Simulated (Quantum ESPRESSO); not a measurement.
Runs of Quantum ESPRESSO 7.5 on SrFeO3. Symmetry: Pm-3m, No. 221, cubic system. The conventional cell has a = 3.829 Å, b = 3.829 Å, c = 3.829 Å, α = 90.00°, β = 90.00°, γ = 90.00°. Sr (site symmetry m-3m) has 12 O at 2.71 Å as nearest neighbours. Fe (site symmetry m-3m) is surrounded by 6 O at 1.91 Å. O (site symmetry 4/mmm) has 2 Fe at 1.91 Å as nearest neighbours. The cell is a database's computed one.

```csv
level,U,gap on the mesh (eV),pressure (GPa),moment (μB)
PBEsol,-,none,(b),3.15
PBEsol+U,Fe d U = 3 eV,none,(a),4.00
PBEsol+U,Fe d U = 4 eV,none,1.6,4.00
PBEsol+U,Fe d U = 1 eV,none,-3.0,3.76
PBEsol+U,Fe d U = 5 eV,none,3.0,4.02
```

Alike in all rows: task single point; potentials or basis GBRV 1.5 PBEsol; spin collinear, ferromagnetic start; cell as given; k mesh 5 × 5 × 5; cutoff (eV) 762; smearing fermi-dirac 0.05 eV.

Fill in the values left out.

(a) 0.3; (b) -6.5.

Caveats: a cell with one magnetic atom can't hold antiferromagnetic order, which such compounds often take; semilocal functionals often make such compounds metallic where correlation or magnetic order opens a gap, which also shifts bond lengths (some runs).

A k mesh can miss the band edges, and the runs leave out spin-orbit coupling on Sr.

A gap of «none» marks a metal or a gap under the smearing width.

Wall times with 5 atoms in the input: PBEsol single point, 80 s; PBEsol+U single point (4 runs), 80 to 99 s each. They ran on 2 MPI ranks of AMD EPYC (Zen 3). This isn't a like-for-like benchmark. The hosts were shared, so the times are rough.
